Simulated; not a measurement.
The system is Ti.

```
CELL_PARAMETERS angstrom
2.95000 0.00000 0.00000
-1.47500 2.55477 0.00000
0.00000 0.00000 4.68000
ATOMIC_POSITIONS crystal
Ti 0.66667 0.33333 0.75000
Ti 0.33333 0.66667 0.25000
```

Base run:

```yaml
Program: an electronic-structure code
Functional: RPBE
Potentials_or_basis: all-electron LAPW, scalar-relativistic
Cutoff: 220 eV
Density_cutoff: 881 eV
Basis_error_allowed: 0.001 eV/atom
k_mesh: 10 × 10 × 6
Occupations: fermi-dirac, width 0.05 eV
Spin: no spin polarisation
```

Its results: pressure 1.6 GPa.

**Question.** The run is repeated on the same cell with these changes: functional from RPBE to r2SCAN. What comes out?

**Answer.** Pressure -2.1 GPa.

Not every run made on this cell is shown here.

Run times: of two timed runs behind this, the shorter took 3.3 s of wall time and the longer 7.3 s, on one thread of AMD EPYC 9R45 (Zen 5) or Arm Neoverse V2. Shared hosts; development build.
